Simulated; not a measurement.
Structure: Cs₂TiW₃O₁₂ (R-3m) from a database of computed structures, at its r2SCAN minimum. The symmetry is R-3m (No. 166, trigonal); a = 7.283 Å, c = 17.699 Å in the conventional setting, 15.06 Å³ an atom. Cs is surrounded by 18 O at 3.21–3.76 Å; Ti is surrounded by 6 O at 1.95 Å; W is surrounded by 6 O at 1.87–1.93 Å; O is surrounded by 2 W at 1.93 Å and 3 Cs at 3.27–3.76 Å; O is surrounded by 1 W at 1.87 Å and 1 Ti at 1.95 Å and 3 Cs at 3.21–3.71 Å.

3 runs of the program on this cell differ in the functional (and in the settings that go with it). Levels are in eV from each run's valence top; v1 is the last filled band, c1 the first empty one.

Run A, mean stress -1.8 GPa (compression positive):

| point | v2 | v1 | c1 | c2 |
| --- | --- | --- | --- | --- |
| Γ | -0.35 | -0.33 | 3.85 | 3.85 |
| T | -0.12 | 0.00 | 3.97 | 3.97 |
| H₂ | -0.13 | -0.10 | 3.98 | 4.59 |

Run B, mean stress +4.6 GPa (compression positive):

| point | v2 | v1 | c1 | c2 |
| --- | --- | --- | --- | --- |
| Γ | -0.32 | -0.22 | 2.64 | 2.64 |
| T | -0.09 | -0.01 | 2.76 | 2.76 |
| H₂ | -0.10 | -0.07 | 2.75 | 3.27 |

Run C, mean stress -1.8 GPa (compression positive):

| point | v2 | v1 | c1 | c2 |
| --- | --- | --- | --- | --- |
| Γ | -0.35 | -0.32 | 4.59 | 4.59 |
| T | -0.13 | 0.00 | 4.71 | 4.71 |
| H₂ | -0.15 | -0.11 | 4.72 | 5.33 |

Task: Match the runs to PBE, HSE06, PBE0.

Result: A is HSE06, B is PBE, C is PBE0. In order of the gap: PBE 2.64, HSE06 3.85, PBE0 4.59 eV.

(Simulation; spin polarisation is off.)

No spin-orbit coupling is included; it can move band edges with weight on the heavy atoms by tenths of an eV.

The program warns that its thresholds are loose for a hybrid's stress.

Wall times with 18 atoms in the input: PBE band structure, 4.3 s; PBE relaxation, 10 s; r2SCAN relaxation, 10 s; PBE0 single point, 2 min; HSE06 single point, 2.2 min. They ran on one NVIDIA H100 GPU, with 4 threads of AMD EPYC 7R13 (Zen 3). The times give a sense of scale, and aren't a controlled comparison. The hosts were shared, and the program was a development build.
